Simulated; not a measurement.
# Convergence of ThN

```yaml
crystal:
  lattice:
    - [0.00000, 2.57500, 2.57500]
    - [2.57500, 0.00000, 2.57500]
    - [2.57500, 2.57500, 0.00000]
  atoms:
    - { symbol: Th, position: [0.50000, 0.50000, 0.50000] }
    - { symbol: N, position: [0.00000, 0.00000, 0.00000] }
```

Atom numbers follow the list: Th1, N2.

The cell is COD entry 1538279, as deposited and not checked against the literature; nothing was relaxed.

Spin–orbit coupling is left out, though it moves levels of the heavy atoms by tenths of an eV or more.

These are results of DFT, PBE, all-electron LAPW, scalar-relativistic, not measurements.

The runs use a Γ-centred 10×10×10 k mesh, Fermi–Dirac smearing of 0.03 eV, basis error target 0.5 meV/atom, no spin polarisation. One setting is then changed at a time.

```
                   filling  energy at zero smearing less the base's (meV/atom)  P (GPa)  cutoff chosen (eV)
Fermi–Dirac 0.03 eV (base)                                                 0.0     2.50                 253
               tetrahedron                                                -2.1        –                 253
           Gaussian 0.2 eV                                                 0.0        ?                 253
       Fermi–Dirac 0.01 eV                                                 0.1     2.47                 253
       Fermi–Dirac 0.15 eV                                                   ?     2.71                 253
  Methfessel–Paxton 0.2 eV                                                 0.0     2.50                 253
```

Q: What belongs in the row "Gaussian 0.2 eV", column "P (GPa)"?

A: 2.56.

Q: Give the missing entry: row "Fermi–Dirac 0.15 eV", column "energy at zero smearing less the base's (meV/atom)".

A: -0.7.

Time and hardware: 6 timed runs behind this (inputs of 2 atoms) took 14 to 40 s of wall time each (median 16 s), on one thread (processor not recorded). The program was a development build.
